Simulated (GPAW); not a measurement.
**Cu3Pd: relaxation of cell and atoms with PBEsol+D4**

Cu3Pd:

```
Pd Cu
1.0
     3.69000    0.00000    0.00000
     0.00000    3.69000    0.00000
     0.00000    0.00000    3.69000
Pd Cu
1 3
Cartesian
  0.0000 0.0000 0.0000
  1.8450 1.8450 0.0000
  1.8450 0.0000 1.8450
  0.0000 1.8450 1.8450
```

```
Program             : GPAW 26.7.0
Task                : relaxation of cell and atoms
Functional          : PBEsol
Dispersion          : D4
Potentials or basis : PAW data sets generated in the run's folder for this functional
Cutoff              : 600 eV
Basis               : pw
k mesh              : 7 × 7 × 7
Occupations         : fermi-dirac, width 0.05 eV
Spin                : no spin polarisation
Maxiter             : 150
Optimizer           : BFGS
Fmax                : 0.02 eV/Å
Max steps           : 60
Convergence         : density=1e-05 forces=0.0001
```

* Relaxed volume: 12.07 Å³/atom
* Relaxed cell: a = 3.641 Å, b = 3.641 Å, c = 3.641 Å, α = 90.00°, β = 90.00°, γ = 90.00°
* Space group after relaxing (to 0.05 Å): Pm-3m (No. 221)
* Energy gained by relaxing: 10.4 meV/atom
* Ionic steps: 4
* Pressure after relaxing: 0.0 GPa
* Band gap on the k mesh: none (metal or under the smearing width)
* Dispersion energy per atom: -0.320 eV

Step by step:
| step | energy change (eV) | largest force (eV/Å) | pressure (GPa) | volume (Å³) |
| --- | --- | --- | --- | --- |
| 1 | 0.0000 | 0.0000 | -6.75 | 50.24 |
| 2 | -0.0110 | 0.0000 | -5.88 | 49.96 |
| 3 | -0.0413 | 0.0000 | 0.46 | 48.15 |
| 4 | -0.0415 | 0.0000 | -0.02 | 48.27 |

Final structure:
```
Pd Cu
1.0
     3.64106    0.00000    0.00000
     0.00000    3.64106    0.00000
     0.00000    0.00000    3.64106
Pd Cu
1 3
Direct
  0.00000 0.00000 0.00000
  0.50000 0.50000 0.00000
  0.50000 0.00000 0.50000
  0.00000 0.50000 0.50000
```

Levels at points of the mesh, in eV from the Fermi level:
| k point | band 21 | band 22 | band 23 | band 24 | band 25 | band 26 | band 27 | band 28 |
| --- | --- | --- | --- | --- | --- | --- | --- | --- |
| (0.00, 0.00, 0.00) | -0.86 | -0.39 | -0.39 | -0.39 | 2.01 | 2.01 | 2.01 | 8.55 |

It took 2.5 min on 1 thread of Arm Neoverse V1, with other jobs on the host, peak memory 0.25 GiB.

Caveat: with these Cu and Au data sets, volumes or pressures lay over 1.5 % or 2 GPa off other programs in two to four cells of ten; the real-space grid changes only in steps as the cell moves; pairwise dispersion overbinds metals, which lowers pressure and volume.
